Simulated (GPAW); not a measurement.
The system is ZrTiN2.

```
CELL_PARAMETERS angstrom
3.15874 0.00000 0.00000
0.00000 3.15874 0.00000
0.00000 0.00000 4.45966
ATOMIC_POSITIONS crystal
Zr 0.00000 0.00000 0.00000
Ti 0.50000 0.50000 0.50000
N 0.50000 0.50000 0.00000
N 0.00000 0.00000 0.50000
```

The cell comes from a database or a generator and needn't be the stable form of this composition.

```yaml
Program: GPAW 26.7.0
Task: relaxation of cell and atoms
Functional: PBEsol
Dispersion: D4
Potentials_or_basis: PAW data sets generated in the run's folder for this functional
Cutoff: 800 eV
Basis: pw
k_mesh: 6 × 6 × 5
Occupations: fermi-dirac, width 0.05 eV
Spin: no spin polarisation
```

At the start: pressure -14.1 GPa; volume 11.12 Å³/atom.

Task: How do energy, volume and symmetry change on relaxing?

Result: Over 6 steps the energy falls by 25.8 meV/atom and the volume is 10.52 Å³/atom (-5.4 %); space group P4/mmm (No. 123, to 0.05 Å).

The path:
```tsv
step	energy change (eV)	largest force (eV/Å)	pressure (GPa)	volume (Å³)
1	0.0000	0.0000	-14.06	44.50
2	-0.0360	0.0000	-11.68	44.03
3	-0.1017	0.0000	1.00	41.94
4	-0.1029	0.0000	0.04	42.08
5	-0.1030	0.0000	0.00	42.08
6	-0.1034	0.0000	-0.01	42.09
```

Final structure:
```
Zr Ti N
1.0
     3.10927    0.00000    0.00000
     0.00000    3.10927    0.00000
     0.00000    0.00000    4.35339
Zr Ti N
1 1 2
Direct
  0.00000 0.00000 0.00000
  0.50000 0.50000 0.50000
  0.50000 0.50000 0.00000
  0.00000 0.00000 0.50000
```

Caveat: the real-space grid changes only in steps as the cell moves; pairwise dispersion overbinds metals, which lowers pressure and volume.

The PBEsol+D4 cell relaxation behind this (4 atoms in its input) needed 3.3 min on one thread of Intel Xeon Platinum 8488C (Sapphire Rapids). The host was shared with other jobs, which can slow a run.
